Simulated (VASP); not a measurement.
# NiS: single point with PBEsol+U

NiS:

```xyz
4
Lattice="3.4250 0.0000 0.0000 -1.7125 2.9661 0.0000 0.0000 0.0000 5.3400" Properties=species:S:1:pos:R:3 pbc="T T T"
Ni    0.0000    0.0000    0.0000
Ni    0.0000    0.0000    2.6700
S     0.0000    1.9774    1.3350
S     1.7125    0.9887    4.0050
```

```json
{
  "Program": "VASP 6.6.1",
  "Task": "single point",
  "Functional": "PBEsol",
  "Potentials or basis": "VASP PAW PBE potentials, release 64 (Ni, S)",
  "Cutoff": "520 eV",
  "k mesh": "8 × 8 × 4",
  "Occupations": "gaussian, width 0.05 eV",
  "Spin": "collinear spin, ferromagnetic start",
  "Starting moments": "[1.0, 1.0, 0.0, 0.0] μB",
  "Hubbard terms": "Ni d U = 5.5 eV",
  "Further INCAR settings": "ALGO = Normal; EDIFF = 1e-07; NBANDS = 28"
}
```

| Quantity | Value |
| --- | --- |
| Pressure | -13.6 GPa |
| Band gap on the k mesh | none (metal or under the smearing width) |
| Net moment | -0.02 μB per cell |
| Valence electrons inside the program's atomic spheres | Ni 9.44; S 3.59 |

Stress tensor (GPa, compression positive):
```
-12.65   0.00   0.00
  0.00 -12.65   0.00
  0.00   0.00 -15.61
```

Levels at points of the mesh, in eV from the Fermi level:
Spin up:
```csv
k point,band 13,band 14,band 15,band 16,band 17,band 18,band 19,band 20
"(0.00, 0.00, 0.00)",-1.38,-1.23,-1.23,-0.67,1.53,1.53,4.05,4.72
"(0.50, 0.00, 0.00)",-2.51,-2.17,-1.90,-0.81,0.47,1.65,4.83,4.97
"(0.00, 0.00, 0.50)",-2.15,-2.15,0.67,0.67,0.67,0.67,5.54,5.54
"(0.50, 0.00, 0.50)",-2.42,-2.42,-0.29,-0.29,0.42,0.42,3.93,3.93
```
Spin down:
```csv
k point,band 14,band 15,band 16,band 17,band 18,band 19
"(0.00, 0.00, 0.00)",-1.23,-1.23,-0.67,1.51,1.51,4.05
"(0.50, 0.00, 0.00)",-2.18,-1.94,-0.85,0.45,1.63,4.82
"(0.00, 0.00, 0.50)",-2.15,0.65,0.65,0.65,0.65,5.54
"(0.50, 0.00, 0.50)",-2.43,-0.31,-0.31,0.39,0.39,3.93
```

Eigenvalues of the final occupation matrices:
```csv
site,spin,trace,eigenvalues
site 1 d,1,4.34,0.76 0.76 0.94 0.94 0.94
site 1 d,2,4.35,0.76 0.76 0.94 0.94 0.94
site 2 d,1,4.34,0.76 0.76 0.94 0.94 0.94
site 2 d,2,4.35,0.76 0.76 0.94 0.94 0.94
```

Wall time 5 min on 1 thread of Intel(R) Xeon(R) Platinum 8488C (Sapphire Rapids), with other jobs on the host, peak memory 0.23 GiB.

Caveat: the PAW data sets were made with another functional, which shifts forces and pressure a little. The state reached can hang on the start; a lower one may exist.
